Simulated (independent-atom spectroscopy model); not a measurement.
# Simulated characterisation of CaBi₂C₂O₈

Density 6.549 g/cm³ (from a cell in the Crystallography Open Database); formula mass 610 g/mol; mass fractions Ca 6.6 %, Bi 68.5 %, C 3.9 %, O 21.0 %.

**X-ray fluorescence.** Simulated primary fluorescence of a thick homogeneous sample (Sherman equation, xraylib cascade cross sections); no secondary enhancement or detector response. Only a fixed set of main lines is modelled (Kα, Kβ; from Sc Lℓ, Lη, Lα, Lβ1-4,6,15, Lγ1-3; from Gd Mα and Mβ, which are rough), and Siegbahn partners within 80 eV are merged at their weighted mean. Lines under 1 keV or 0.3 % are left out.

Conditions: 17.479 keV photons, incidence 30°, take-off 60° from the surface.

```
energy (keV)  assignment  relative intensity  depth (μm)
       2.422    Bi Mα1,2                 4.5         1.5
       2.525       Bi Mβ                 2.7         1.6
       3.690    Ca Kα1,2                0.32         1.1
       9.419       Bi Lℓ                 5.2         4.9
      10.731      Bi Lα2                11.3         5.6
      10.839      Bi Lα1               100.0         5.7
      11.712       Bi Lη                 1.8         6.0
      12.480      Bi Lβ6                 1.7         6.3
      12.691      Bi Lβ4                 5.8         6.4
      12.976   Bi Lβ2,15                24.8         6.5
      13.024      Bi Lβ1                72.7         6.5
      13.211      Bi Lβ3                 6.3         6.6
      15.248      Bi Lγ1                13.3         5.7
      15.582      Bi Lγ2                 1.4         5.9
      15.709      Bi Lγ3                 1.6         5.9
```

The depth is the 1/e sampling depth of each line in this geometry.

**X-ray optical constants.** With n = 1 − δ + iβ, δ and β are computed by summing Henke factors over the formula unit; they are rough near edges. The attenuation length counts photoabsorption alone, and no critical angle is given where β exceeds 0.3 δ.

| hν (eV) | δ | β | attenuation length (μm) | critical angle (°) |
| --- | --- | --- | --- | --- |
| 183.3 | 1.471e-02 | 2.893e-03 | 0.186 | 9.83 |
| 446 | 2.488e-03 | 1.740e-03 | 0.127 | – |
| 866 | 1.131e-03 | 5.149e-04 | 0.221 | – |
| 1253.6 | 6.010e-04 | 1.730e-04 | 0.455 | 1.99 |
| 1486.7 | 4.342e-04 | 1.016e-04 | 0.653 | 1.69 |
| 1500 | 4.267e-04 | 9.874e-05 | 0.666 | 1.67 |
| 1610 | 3.713e-04 | 7.858e-05 | 0.780 | 1.56 |
| 1740 | 3.177e-04 | 6.113e-05 | 0.928 | 1.44 |
| 6403.8 | 2.779e-05 | 3.144e-06 | 4.90 | 0.427 |
| 9251.7 | 1.325e-05 | 8.429e-07 | 12.7 | 0.295 |

The total electron density is 1.69 per Å³.

**Core-loss edges.** Calculated core-loss signals from Born partial cross sections, each subshell integrated from its own tabulated edge; fine structure, white lines and giant resonances are missing. Listed are K, p, d and f edges from 35 to 3200 eV; where a pair is split by more than 0.35 of the window only the lower edge is given, and overlap of windows is ignored.

Conditions: 200 keV beam, collection semi-angle 50 mrad, window 50 eV.

```tsv
edge (eV)	assignment	relative intensity	cross section (b)
93	Bi O3	100.0	23900
157	Bi N6,7	23.0	5500
284	C K	17.1	4080
346	Ca L2,3	19.1	9110
440	Bi N5	3.6	866
532	O K	19.7	1170
679	Bi N3	1.6	386
2580	Bi M5	0.44	105
3177	Bi M3	0.11	25.3
```

**Photoelectron survey.** Peak areas are calculated for a homogeneous solid (computed cross sections, dipole angular factors, TPP-2M paths, tabulated binding energies of the elements, no chemical shifts). The TPP-2M gap parameter is set to 0, which shortens the paths if the solid is an insulator. Listed are full shells bound by more than 14 eV, with kinetic energy above 150 eV and area above 1 % of the strongest (a doublet is listed only if both partners pass the cuts on binding and kinetic energy, and then whole if its stronger partner passes 1 %); Auger lines and the 2s levels of N, O and F are left out, and shallow levels are bands in real solids.

Conditions: photon energy 1486.7 eV, 60° between source and analyser.

```tsv
binding energy (eV)	assignment	relative intensity
23.8	Bi 5d5/2	14.0
25.4	Ca 3p	2.0
26.9	Bi 5d3/2	9.8
44.3	Ca 3s	1.4
92.6	Bi 5p3/2	11.0
119.0	Bi 5p1/2	4.2
157.0	Bi 4f7/2	100.0
159.3	Bi 5s	4.3
162.3	Bi 4f5/2	78.3
284.2	C 1s	7.1
346.2	Ca 2p3/2	10.9
349.7	Ca 2p1/2	5.6
438.4	Ca 2s	8.4
440.1	Bi 4d5/2	82.4
464.0	Bi 4d3/2	54.5
532.0	O 1s	69.8
678.8	Bi 4p3/2	33.4
805.2	Bi 4p1/2	9.5
939.0	Bi 4s	8.0
```
